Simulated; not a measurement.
**Stress against strain in TlSn**

```
CELL_PARAMETERS angstrom
3.61473 0.00000 0.00000
0.00000 3.61473 0.00000
0.00000 0.00000 4.37500
ATOMIC_POSITIONS crystal
Tl 0.00000 0.00000 0.00000
Sn 0.50000 0.50000 0.50000
```

Atoms are numbered in the order listed.

Conventional cell: a = 3.615 Å, b = 3.615 Å, c = 4.375 Å, α = 90.00°, β = 90.00°, γ = 90.00°. Around Tl (atom 1) lie 8 Sn at 3.36 Å and 4 Tl at 3.61 Å. Sn (atom 2) is surrounded by 8 Tl at 3.36 Å and 4 Sn at 3.61 Å.

The geometry is COD entry 1539744, unchecked; take it as a test cell.

No spin–orbit coupling, which matters for the heavy atoms here.

Theory: DFT, LDA, all-electron LAPW, scalar-relativistic.

Sampling and basis: a Γ-centred 9×9×8 k mesh, Fermi–Dirac smearing of 0.08 eV, basis error target 0.25 meV/atom, no spin polarisation.

The strain is applied along the Cartesian axes of the cell as listed (γ is the engineering shear, twice εxy = εyz = εzx). Fractional coordinates are held (clamped ions).

σ is the change of stress from the unstrained cell, whose pressure is -3.29 GPa (positive in compression); in σ tension is positive, so slopes are stress–strain coefficients at that pressure. In a metal the k mesh adds noise.

Only quantities that a quadratic follows smoothly over the whole series are listed; rougher ones are left out.

```csv
γ,σxy (GPa),σyz (GPa)
-0.0200,-0.17,-0.47
0.0000,0.00,0.00
0.0100,0.06,0.22
0.0200,0.12,0.42
```

Fit the series and read off the stiffness at zero strain.

Least-squares fits y = p0 + p1 x + p2 x² to the rows give σxy (GPa): p1 = 7.2, p2 = -57; σyz (GPa): p1 = 22.3, p2 = -66.

One run, at γ = -0.0100, is withheld. Predict its row.

The fits give -0.08, -0.23; the run gave -0.08, -0.23.

Cost: 5 timed runs behind this (inputs of 2 atoms) took 29 to 64 s of wall time each (median 59 s), on one thread of Intel Xeon 6975P-C (Granite Rapids) or Intel Xeon Platinum 8488C (Sapphire Rapids). Launch command: `dft run input.yaml --threads 1 --pin off --max-ram 3072MiB --backend cpu --events-out ev --progress --plain --runs-dir out`. The hosts were shared, so the times are rough. The program was a development build.
